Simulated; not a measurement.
## GaP: S on a P site

Computed with a plane-wave PAW code (scalar-relativistic, PAW set soft_2): PBE, collinear spin where a state has unpaired electrons to hold, 420 eV cutoff, k-mesh 2×2×2 shifted by half a step.

The relaxed host crystal (Kohn–Sham gap 1.58 eV over the whole zone):

```yaml
crystal:
  lattice:
    - [0.00000, 2.75256, 2.75256]
    - [2.75256, 0.00000, 2.75256]
    - [2.75256, 2.75256, 0.00000]
  atoms:
    - { symbol: Ga, position: [0.00000, 0.00000, 0.00000] }
    - { symbol: P, position: [0.25000, 0.25000, 0.25000] }
```

Supercell of 32 atoms, rows of the matrix [[1,1,-3],[1,1,1],[1,-3,1]] times the cell vectors; S on a P site at (0.250, 0.250, 0.250) in fractions of the cell above. Atoms are relaxed at the host's cell; charged cells sit in a uniform background.

Distances from the S atom (Å), by shell of the perfect crystal:

```csv
shell,perfect crystal,charge +1,charge 0
4 Ga,2.38,2.47,2.47
```

```csv
charge,moment of the cell (μB),moment on S (μB),gap of the cell on the mesh (eV),carriers
+1,0.00,0.00,2.26,none in the bands
0,0.93,0.02,0.04,in a band of the host or near its edge
```

On this mesh the host's own supercell has a gap of 2.30 eV.

At charge 0 a carrier lies in a band of the host or at its edge (levels aligned by the semicore states), so it isn't shown to be bound to the defect (semilocal functionals spread carriers too far and can miss a bound one), and no level is taken from that state.

No formation energy is given for the neutral state, since the neutral cell holds a carrier in a band.

No transition between neighbouring charges can be given. Lowest charge for a Fermi level at the valence band top: +1, at mid gap: +1 (among the charges +1, 0). With the Fermi level at the valence band top the state +1 costs -0.77 eV, and 0.02 eV with the Fermi level at mid gap, which lies 0.79 eV above the valence band top; atoms are taken from and to the elements' standard states, where compounds of them would form first, so a negative cost isn't reached.

Relaxed cell at charge +1:

```
GaP S_P charge 1
1.0
    -5.5051   -5.5051    5.5051
     5.5051    5.5051    5.5051
    -5.5051    5.5051   -5.5051
Ga S P
16 1 15
Direct
  0.2589 0.5089 0.2589
  0.5006 0.5008 0.0000
  0.2508 0.7506 0.0000
  0.7492 0.4999 0.7492
  0.4994 0.7494 0.7501
  0.2499 0.9992 0.7492
  0.0000 0.5008 0.5006
  0.7501 0.7494 0.4994
  0.4994 0.0001 0.4994
  0.2508 0.2500 0.5006
  0.0000 0.7506 0.2508
  0.7492 0.9992 0.2499
  0.5006 0.2500 0.2508
  0.0000 0.9911 0.0000
  0.7411 0.2500 0.0000
  0.0000 0.2500 0.7411
  0.0000 0.2500 0.0000
  0.2515 0.2500 0.7514
  0.0000 0.5015 0.7514
  0.5000 0.2500 0.5000
  0.2486 0.4986 0.5001
  0.0000 0.7500 0.5000
  0.7514 0.2500 0.2515
  0.5001 0.4986 0.2486
  0.2486 0.7501 0.2486
  0.0000 0.0014 0.2515
  0.7514 0.5015 0.0000
  0.5000 0.7500 0.0000
  0.2515 0.0014 0.0000
  0.7485 0.7499 0.7485
  0.4999 0.9985 0.7485
  0.7485 0.9985 0.4999
```

Caveats: semilocal functionals make gaps too small, which shifts levels too; small supercell, so energies and levels can be off by tenths of an eV; the atoms kept the symmetry of the start, so a distorted state could lie lower; the program doubts the potential alignment, as is usual in cells this small.

Run times: 6 of the runs behind this took 0.93 to 84 s of wall time each (median 5.9 s), on 8 threads of Arm Neoverse V1. For example: PBE cell relaxation (2 atoms), 1.6 s; PBE phonon run, 5.3 s; PBE single point (32 atoms), 6.5 s; PBE relaxation (2 runs, 32 atoms), 15 to 84 s each. Launch command: `dft run input.yaml --threads 8 --pin off --max-ram 16384MiB --backend cpu --events-out ev --progress --plain --runs-dir out`. Each time covers all that its run computed. The machines were shared, and the program was a development build.
